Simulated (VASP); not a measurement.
# Electron localisation function: ELF asked with k-point parallelism

Each of these inputs has this fault, where another one for the same material works.

| Material | Functional | What happens |
|---|---|---|
| BAs, F-43m (no. 216) | r2SCAN | stops |
| SiO₂, P3_121 (no. 152) | PBE | stops |
| SnO₂, P4_2/mnm (no. 136) | PBE | stops |
| TiSe₂, P-3m1 (no. 164) | LDA | stops |
| AlN, P6_3mc (no. 186) | r2SCAN | stops |
| BaTiO₃, R3m (no. 160) | PBE | stops |
| CoO, Fm-3m (no. 225) | PBE | stops |
| Sb, R-3m (no. 166) | LDA | stops |

VASP's message: «ELF: KPAR>1 not implemented, sorry».

The input for BAs that works:

INCAR:
```
SYSTEM = BAs
PREC     = Accurate       ! precision mode
ENCUT    = 500            ! plane-wave cutoff, eV
EDIFF    = 1E-6           ! SCF threshold, eV
ISMEAR   = 0              ! smearing method
SIGMA    = 0.02           ! smearing width, eV
LASPH    = .TRUE.         ! aspherical terms in the spheres
LREAL    = .FALSE.        ! projectors in reciprocal space
ALGO     = Normal         ! electronic algorithm
NELM     = 120            ! most SCF steps
LWAVE    = .FALSE.        ! write WAVECAR
LCHARG   = .FALSE.        ! write CHGCAR
NBANDS   = 11             ! bands
METAGGA  = R2SCAN         ! meta-GGA
LMIXTAU  = .TRUE.       
LELF     = .TRUE.         ! ELF
NPAR     = 1             
```

KPOINTS:
```
Automatic mesh
0
Gamma
  7 7 7
  0 0 0
```

POSCAR:
```
BAs
1.0
    0.0000000000      2.3885000000      2.3885000000
    2.3885000000      0.0000000000      2.3885000000
    2.3885000000      2.3885000000      0.0000000000
As B
1 1
Direct
    0.7500000000      0.7500000000      0.7500000000
    0.0000000000      0.0000000000      0.0000000000
```

Commands:
```
cat potpaw_PBE.64/As/POTCAR potpaw_PBE.64/B/POTCAR > POTCAR
mpirun -np 2 vasp_std > vasp.out
```

Changes against the working input:
```
+ KPAR = 2
```

Timing: 24 timed runs behind this (inputs of 2 to 9 atoms; 8 unconverged or failed) lasted 3.6 s to 6 min of wall time each (median 13 s), on 2 to 4 MPI ranks of various AMD EPYC and Intel Xeon processors. Of these: LDA relaxation (2 runs, 2 to 3 atoms), 64 s to 2.2 min each; PBE relaxation (4 runs, 2 to 9 atoms), 1.9 to 3.1 min each; r2SCAN relaxation (2 runs, 2 to 4 atoms), 5.1 to 6 min each. The times give a sense of scale, and aren't a controlled comparison. The hosts were shared, so the times are rough.
